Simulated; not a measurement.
Crystal: CaAs2Pd2.

```
Pd As Ca
1.0
    -2.15490    2.15490    5.11336
     2.15490   -2.15490    5.11336
     2.15490    2.15490   -5.11336
Pd As Ca
2 2 1
Cartesian
  2.1549 0.0000 2.5567
  0.0000 2.1549 2.5567
  0.0000 0.0000 6.3432
  0.0000 0.0000 3.8836
  0.0000 0.0000 0.0000
```

The cell is a database's computed one.

| Quantity | Value |
| --- | --- |
| Program | unnamed code |
| Task | relaxation of cell and atoms |
| Functional | PBEsol |
| Dispersion | D3(BJ) |
| Potentials or basis | built-in PAW |
| Cutoff | 420 eV (not typed: the program's choice for these potentials) |
| k mesh | 9 × 9 × 9 |
| Occupations | fermi-dirac, width 0.05 eV |
| Spin | no spin polarisation |

At the start: volume 19.00 Å³/atom.

Q: Where does the relaxation end?

A: It ends after 5 steps and the volume is 17.76 Å³/atom (-6.5 %); space group I4/mmm (No. 139, to 0.05 Å).

Step by step:
| step | energy change (eV) | largest force (eV/Å) | volume (Å³) |
| --- | --- | --- | --- |
| 1 | 0.0000 | 0.2340 | 94.98 |
| 2 | -0.1286 | 0.2659 | 87.64 |
| 3 | -0.1367 | 0.0198 | 88.99 |
| 4 | -0.1370 | 0.0058 | 88.80 |
| 5 | -0.1357 | 0.0060 | 88.80 |

Final structure:
```cif
data_structure
_symmetry_space_group_name_H-M 'P 1'
_symmetry_Int_Tables_number 1
_cell_length_a 5.8399
_cell_length_b 5.8399
_cell_length_c 5.8399
_cell_angle_alpha 137.818
_cell_angle_beta 137.818
_cell_angle_gamma 61.182
_cell_volume 88.80
loop_
_atom_site_label
_atom_site_type_symbol
_atom_site_fract_x
_atom_site_fract_y
_atom_site_fract_z
_atom_site_occupancy
Pd1 Pd 0.25000 0.75000 0.50000 1
Pd2 Pd 0.75000 0.25000 0.50000 1
As1 As 0.61918 0.61918 0.00000 1
As2 As 0.38082 0.38082 0.00000 1
Ca1 Ca 0.00000 0.00000 0.00000 1
```

Caveat: the plane-wave basis is chosen anew once the cell has moved, so the energies of steps on either side of that aren't comparable; pairwise dispersion overbinds metals, which lowers pressure and volume; the PAW data sets come from PBE, with cores solved anew for the run's functional, which leaves a small shift of forces and pressure.

Cost: a run of the PBEsol+D3(BJ) cell relaxation behind this (5 atoms in its input) needed 1.7 min (wall time) on one thread of Intel Xeon at 2.3 GHz, with a peak memory of 0.61 GiB. The command was `dft run input.yaml --threads 1 --pin off --max-ram 3584MiB --backend cpu --events-out ev --progress --plain --runs-dir out`. The host was shared, and the program was a development build.
